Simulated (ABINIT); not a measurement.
# ZrS2 (P1) in ABINIT: convergence with k mesh

Aim: find how far k mesh must go before the results for ZrS2 settle, at r2SCAN. This setting moves, with any that are tied to it; all else stays.

Everything below comes from runs of ABINIT 10.8.3 (patched build). Logs are shortened: lines on timing, memory, paths and dates and some standing lists are left out, and cuts for length are marked. The log counts tension as positive stress, the text compression.

**1. The cell of the first run**

The typed cell holds 3 atoms: a = 3.691 Å, b = 3.691 Å, c = 6.041 Å, α = 90.00°, β = 90.00°, γ = 120.00°.

The cell is a database's computed one.

The cell isn't the ideal one: atoms moved at random, drawn with an rms of 0.05 Å.

**2. With k mesh 1 × 1 × 1**

Contents of run.abi:

```
# Pseudopotentials
pp_dirpath "./"
pseudos "Zr.GGA_PBE-JTH.xml, S.GGA_PBE-JTH.xml"

# Structure
acell 3*1.0
rprim
     6.9757020403     0.0000000000     0.0000000000
    -3.4878510202     6.0411351761     0.0000000000
     0.0000000000     0.0000000000    11.4159810467
ntypat 2
znucl 40 16
natom 3
typat 1 2 2
xcart
     0.0059043664     0.0046961448     0.0039448233
    -0.0256514173     2.1360713671     1.4716546883
     1.8418522370     1.1081047641     4.5612608267 Angstrom
chkprim 0
chksymtnons 0
tolsym 1.0e-6

# Plane-wave basis
ecut 24.0
pawecutdg 46.0

# k points
kptopt 1
ngkpt 1 1 1
nshiftk 1
shiftk 0.0 0.0 0.0

# Exchange and correlation
ixc -497498
usekden 1
pawxcdev 0

# Bands and occupations
nband 16
occopt 7
tsmear 0.1 eV

# SCF cycle
nstep 100
tolvrs 1.0e-7

# Output
iomode 3
prtwf 0
prtden 0
prteig 0
prtebands 0
```

Potentials or basis: JTH PAW PBE v2.0.

Run with:

```bash
abinit run.abi > log 2>&1
```

run.abo:

```text
.Version 10.8.3 of ABINIT
 Symmetries : space group P1 (#  1); Bravais aP (primitive triclinic)
================================================================================
 Values of the parameters that define the memory need of the present run
     intxc =       0    ionmov =       0      iscf =      17    lmnmax =      18
     lnmax =       6     mgfft =      54  mpssoang =       3    mqgrid =    3486
     natom =       3  nloc_mem =       2    nspden =       1   nspinor =       1
    nsppol =       1      nsym =       1    n1xccc =       1    ntypat =       2
    occopt =       7   xclevel =       2
       mpw =        1372          nfft =       55296          nkpt =           1
 PAW method is used; the additional fine FFT grid is defined by:
   mgfftf=        72    nfftf =    145800
================================================================================
================================================================================

--------------------------------------------------------------------------------
------------- Echo of variables that govern the present computation ------------
--------------------------------------------------------------------------------
 -outvars: echo values of preprocessed input variables --------
            acell      1.0000000000E+00  1.0000000000E+00  1.0000000000E+00 Bohr
              amu      9.12240000E+01  3.20660000E+01
          chkprim           0
      chksymtnons           0
             ecut      2.40000000E+01 Hartree
              ixc     -497498
         kptrlatt        1    0    0      0    1    0      0    0    1
          kptrlen      6.97570204E+00
            natom           3
            nband          16
            ngfft          32      32      54
          ngfftdg          45      45      72
             nkpt           1
            nstep         100
             nsym           1
           ntypat           2
           occopt           7
        pawecutdg      4.60000000E+01 Hartree
         pawxcdev           0
           prtden           0
        prtebands           0
           prteig           0
          prtkden           1
            prtwf           0
            rprim      6.9757020403E+00  0.0000000000E+00  0.0000000000E+00
                      -3.4878510202E+00  6.0411351761E+00  0.0000000000E+00
                       0.0000000000E+00  0.0000000000E+00  1.1415981047E+01
          spgroup           1
           tolsym      1.00000000E-06
           tolvrs      1.00000000E-07
           tsmear      3.67493222E-03 Hartree
            typat      1  2  2
          usekden           1
           useylm           1
           xangst      5.9043664000E-03  4.6961448000E-03  3.9448233000E-03
                      -2.5651417300E-02  2.1360713671E+00  1.4716546883E+00
                       1.8418522370E+00  1.1081047641E+00  4.5612608267E+00
            xcart      1.1157635443E-02  8.8744275196E-03  7.4546356521E-03
                      -4.8474153438E-02  4.0365898692E+00  2.7810243128E+00
                       3.4805962923E+00  2.0940145230E+00  8.6195337513E+00
             xred      2.3339999998E-03  1.4689999910E-03  6.5300000251E-04
                       3.2714300023E-01  6.6818400045E-01  2.4360800017E-01
                       6.7227300045E-01  3.4662600023E-01  7.5504100051E-01
            znucl       40.00000   16.00000

[... 144 lines left out ...]

 cartesian forces (hartree/bohr) at end:
    1      0.02122911867185    -0.01970088855076     0.00064473337760
    2     -0.00926735287497     0.01216873655176    -0.09574706245944
    3     -0.01196176579688     0.00753215199900     0.09510232908185
 frms,max,avg= 4.6529499E-02 9.5747062E-02   1.248E-05 -1.521E-05  1.118E-05 h/b

 cartesian forces (eV/Angstrom) at end:
    1      1.09164517354703    -1.01306042108775     0.03315352326945
    2     -0.47654644518667     0.62574159249034    -4.92351190978837
    3     -0.61509872836037     0.38731882859741     4.89035838651892
 frms,max,avg= 2.3926430E+00 4.9235119E+00   6.416E-04 -7.822E-04  5.747E-04 e/A
 length scales=  1.000000000000  1.000000000000  1.000000000000 bohr
              =  0.529177210544  0.529177210544  0.529177210544 angstroms
 Fermi (or HOMO) energy (hartree) =   0.24189   Average Vxc (hartree)=  -0.35894
 Eigenvalues (hartree) for nkpt=   1  k points:
 kpt#   1, nband= 16, wtk=  1.00000, kpt=  0.0000  0.0000  0.0000 (reduced coord)
  -1.67203   -0.84798   -0.82772   -0.82720   -0.26531   -0.21397    0.04729    0.10680
   0.10820    0.20519    0.20633    0.21674    0.27053    0.27182    0.28466    0.38390
      occupation numbers for kpt#   1
   2.00000    2.00000    2.00000    2.00000    2.00000    2.00000    2.00000    2.00000
   2.00000    2.00000    2.00000    2.00000    0.00000    0.00000    0.00000    0.00000

--- !EnergyTerms
iteration_state     : {dtset: 1, }
comment             : Components of total free energy in Hartree
kinetic             :  2.15687228830064E+01
hartree             :  1.82491895043086E+01
xc                  : -1.38588568261640E+01
Ewald energy        : -4.72198863662693E+01
psp_core            :  1.10097015115221E+00
local_psp           : -6.23867723391609E+01
PAW spherical_terms :  3.22742510496486E+01
internal            : -5.02723819434784E+01
'-kT*entropy'       : -8.64336368042677E-18
total_energy        : -5.02723819434784E+01
total_energy_eV     : -1.36798120256947E+03
...

--- !EnergyTermsDC
iteration_state     : {dtset: 1, }
comment             : '"Double-counting" decomposition of free energy'
band_energy         : -7.52730098162716E+00
Ewald energy        : -4.72198863662693E+01
psp_core            :  1.10097015115221E+00
xc_dc               : -1.59715263800984E+01
PAW spherical_terms :  1.93452799434540E+01
internal            : -5.02724636333886E+01
'-kT*entropy'       : -8.64336368042677E-18
total_energy_dc     : -5.02724636333886E+01
total_energy_dc_eV  : -1.36798342546517E+03
...

--- !EnergyTermsWithPAWCore
iteration_state     : {dtset: 1, }
comment             : 'Components of total free energy, including PAW core contributions'
Total energy        : -4.39781995961551E+03
Total energy DC     : -4.39782004130542E+03
Total energy (eV)   : -1.19670777561382E+05
Total energy DC (eV): -1.19670779784278E+05
...

 Cartesian components of stress tensor (hartree/bohr^3)
  sigma(1 1)= -8.96335913E-04  sigma(3 2)= -2.74995023E-05
  sigma(2 2)= -8.85979111E-04  sigma(3 1)= -1.76201508E-05
  sigma(3 3)=  3.35917396E-04  sigma(2 1)=  1.58651822E-07

-Cartesian components of stress tensor (GPa)         [Pressure=  1.4185E+01 GPa]
- sigma(1 1)= -2.63711130E+01  sigma(3 2)= -8.09063292E-01
- sigma(2 2)= -2.60664054E+01  sigma(3 1)= -5.18402735E-01
- sigma(3 3)=  9.88303099E+00  sigma(2 1)=  4.66769776E-03

== END DATASET(S) ==============================================================
================================================================================

 -outvars: echo values of variables after computation  --------
            acell      1.0000000000E+00  1.0000000000E+00  1.0000000000E+00 Bohr
           etotal     -5.0272463633E+01
            fcart      2.1229118672E-02 -1.9700888551E-02  6.4473337760E-04
                      -9.2673528750E-03  1.2168736552E-02 -9.5747062459E-02
                      -1.1961765797E-02  7.5321519990E-03  9.5102329082E-02
            rprim      6.9757020403E+00  0.0000000000E+00  0.0000000000E+00
                      -3.4878510202E+00  6.0411351761E+00  0.0000000000E+00
                       0.0000000000E+00  0.0000000000E+00  1.1415981047E+01
           strten     -8.9633591281E-04 -8.8597911077E-04  3.3591739553E-04
                      -2.7499502345E-05 -1.7620150814E-05  1.5865182231E-07
           xangst      5.9043664000E-03  4.6961448000E-03  3.9448233000E-03
                      -2.5651417300E-02  2.1360713671E+00  1.4716546883E+00
                       1.8418522370E+00  1.1081047641E+00  4.5612608267E+00
             xred      2.3339999998E-03  1.4689999910E-03  6.5300000251E-04
                       3.2714300023E-01  6.6818400045E-01  2.4360800017E-01
                       6.7227300045E-01  3.4662600023E-01  7.5504100051E-01
 Calculation completed.
```

It took 44 s on 1 thread of Intel Xeon Platinum 8259CL at 2.50GHz (Skylake/Cascade Lake), shared host; peak memory 0.16 GiB.

What came out:

| Property | Result |
| --- | --- |
| Free energy | -1367.9834 eV |
| Pressure | 14.2 GPa |
| Largest force | 4.986 eV/Å |
| Band gap on the k mesh | 1.46 eV, direct |
| Valence electrons inside the program's atomic spheres | Zr 8.88; S 3.75 |

**3. With k mesh 2 × 2 × 1**

run.abi, as its differences from that of step 2:

```diff
@@ -28,3 +28,3 @@
 kptopt 1
-ngkpt 1 1 1
+ngkpt 2 2 1
 nshiftk 1
```

Potentials or basis: JTH PAW PBE v2.0.

Run with:

```bash
abinit run.abi > log 2>&1
```

Wall time 64 s (1 thread of Intel Xeon Platinum 8259CL at 2.50GHz (Skylake/Cascade Lake), shared host); peak memory 0.17 GiB.

It converged, with:

```yaml
Free_energy: -1374.2560 eV
Pressure: -0.5 GPa
Largest_force: 0.951 eV/Å
Band_gap_on_the_k_mesh: 1.18 eV, indirect (least direct gap 1.66 eV)
Valence_electrons_inside_the_program's_atomic_spheres: Zr 8.82; S 3.62
```

**4. With k mesh 3 × 3 × 2**

run.abi, as its differences from that of step 3:

```diff
@@ -28,3 +28,3 @@
 kptopt 1
-ngkpt 2 2 1
+ngkpt 3 3 2
 nshiftk 1
```

Run with:

```bash
abinit run.abi > log 2>&1
```

It took 1.8 min on 1 thread of Intel Xeon Platinum 8259CL at 2.50GHz (Skylake/Cascade Lake), shared host; peak memory 0.18 GiB.

The run converged. Its results:

* Free energy: -1374.8178 eV
* Pressure: -1.4 GPa
* Largest force: 0.649 eV/Å
* Band gap on the k mesh: 1.43 eV, indirect (least direct gap 1.86 eV)
* Valence electrons inside the program's atomic spheres: Zr 8.85; S 3.60

**5. With k mesh 4 × 4 × 2**

run.abi, as its differences from that of step 4:

```diff
@@ -28,3 +28,3 @@
 kptopt 1
-ngkpt 3 3 2
+ngkpt 4 4 2
 nshiftk 1
```

Run with:

```bash
abinit run.abi > log 2>&1
```

It took 2.8 min on 1 thread of Intel Xeon Platinum 8259CL at 2.50GHz (Skylake/Cascade Lake), shared host; peak memory 0.19 GiB.

It converged, with:

| Quantity | Value |
| --- | --- |
| Free energy | -1374.9035 eV |
| Pressure | -1.7 GPa |
| Largest force | 0.577 eV/Å |
| Band gap on the k mesh | 1.21 eV, indirect (least direct gap 1.88 eV) |
| Valence electrons inside the program's atomic spheres | Zr 8.85; S 3.60 |

**6. With k mesh 5 × 5 × 2**

run.abi, as its differences from that of step 5:

```diff
@@ -28,3 +28,3 @@
 kptopt 1
-ngkpt 4 4 2
+ngkpt 5 5 2
 nshiftk 1
```

Potentials or basis: JTH PAW PBE v2.0.

Run with:

```bash
abinit run.abi > log 2>&1
```

Run time: 3.5 min. Hardware: 1 thread of Intel Xeon Platinum 8259CL at 2.50GHz (Skylake/Cascade Lake), shared host; peak memory 0.2 GiB.

It converged, with:

```yaml
Free_energy: -1374.9403 eV
Pressure: -1.9 GPa
Largest_force: 0.572 eV/Å
Band_gap_on_the_k_mesh: 1.32 eV, indirect (least direct gap 1.90 eV)
Valence_electrons_inside_the_program's_atomic_spheres: Zr 8.85; S 3.60
```

**7. With k mesh 6 × 6 × 3**

run.abi, as its differences from that of step 6:

```diff
@@ -28,3 +28,3 @@
 kptopt 1
-ngkpt 5 5 2
+ngkpt 6 6 3
 nshiftk 1
```

Run with:

```bash
abinit run.abi > log 2>&1
```

It took 6.9 min on 1 thread of Intel Xeon Platinum 8259CL at 2.50GHz (Skylake/Cascade Lake), shared host; peak memory 0.24 GiB.

The run converged. Its results:

- Free energy: -1374.9571 eV
- Pressure: -2.0 GPa
- Largest force: 0.563 eV/Å
- Band gap on the k mesh: 1.29 eV, indirect (least direct gap 1.91 eV)
- Valence electrons inside the program's atomic spheres: Zr 8.85; S 3.60

**8. Result**

| k mesh | energy less the tightest run, at zero smearing (meV/atom) | pressure (GPa) | largest force (eV/Å) | gap on the mesh (eV) | SCF cycles | CPU time (s) | peak memory (GiB) |
| --- | --- | --- | --- | --- | --- | --- | --- |
| 1 × 1 × 1 | 2324.56 | 14.18 | 4.986 | 1.464 | 11 | 44 | 0.16 |
| 2 × 2 × 1 | 233.72 | -0.45 | 0.951 | 1.183 | 11 | 64 | 0.17 |
| 3 × 3 × 2 | 46.45 | -1.43 | 0.649 | 1.428 | 10 | 110 | 0.18 |
| 4 × 4 × 2 | 17.87 | -1.70 | 0.577 | 1.212 | 10 | 170 | 0.19 |
| 5 × 5 × 2 | 5.59 | -1.86 | 0.572 | 1.325 | 10 | 210 | 0.2 |
| 6 × 6 × 3 | 0.00 | -1.96 | 0.563 | 1.289 | 10 | 410 | 0.24 |

Against the tightest run, the pressure stays within 0.1 GPa from 5 × 5 × 2 on. Not settled before the last step: the energy (to 1 meV/atom), the largest force (to 0.005 eV/Å), the gap on the mesh (to 0.01 eV). Meshes of other sizes hit other points, so gaps and Fermi surfaces needn't settle smoothly. The tightest run that finished is the yardstick and may itself not be fully converged.

Caveats: totals of a meta-GGA on PAW files have another zero than those of a GGA; the PAW data sets were made with another functional, which shifts forces and pressure a little; an odd mesh through Γ misses points on the zone boundary, where band edges often lie.
